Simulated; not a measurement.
A run of the program is set up as follows.

File input.yaml:

```yaml
crystal:
  lattice:
    - [4.1444, 0.0, 0.0]
    - [0.0, 4.1444, 0.0]
    - [0.0, 0.0, 4.1444]
  atoms:
    - { symbol: Yb, position: [0.0, 0.0, 0.0], spin: 1.0 }
    - { symbol: B, position: [0.5, 0.5, 0.793] }
    - { symbol: B, position: [0.5, 0.5, 0.207] }
    - { symbol: B, position: [0.5, 0.793, 0.5] }
    - { symbol: B, position: [0.793, 0.5, 0.5] }
    - { symbol: B, position: [0.5, 0.207, 0.5] }
    - { symbol: B, position: [0.207, 0.5, 0.5] }
hamiltonian:
  xc: pbesol
  pseudopotentials: { kind: paw }
magnetization:
  spin_polarized: true
  initial_magnetization: 1.0
  spin_locking: { lock_magnetization: hard }
kpoints:
  mp_grid: { grid: [6, 6, 6] }
scf:
  occupations: { method: fermi_dirac, width: 0.05 }
  lower_state_search: "off"
output:
  forces: true
  stress: true
  eigenvalues: true
```

Potentials or basis: built-in PAW.

The run is started by

```bash
$ dft run input.yaml --threads 4 --pin off --max-ram 11264MiB --backend cpu --events-out ev --progress --plain --runs-dir out
```

(1) What does it give for the pressure?

(2) What does it give for the largest force?

## Answers

(1) -3.4 GPa.

(2) 1.934 eV/Å.

Caveat: spin-orbit coupling is left out, which moves the levels of the heavy elements; the total moment is fixed, so each spin has its own Fermi level; without U or exact exchange the f levels are misplaced, which can shift volumes; the PAW data sets come from PBE, with cores solved anew for the run's functional, which leaves a small shift of forces and pressure; forces of over 1 eV/Å show positions far from the minimum, so gaps and moduli don't describe the material at rest; the thresholds are loose for stress.

The PBEsol single point behind this (7 atoms in its input) needed 2.8 s (wall time) on 4 threads of Arm Neoverse V2, with a peak memory of 0.4 GiB. The host was shared, so the time is rough. The program was a development build.
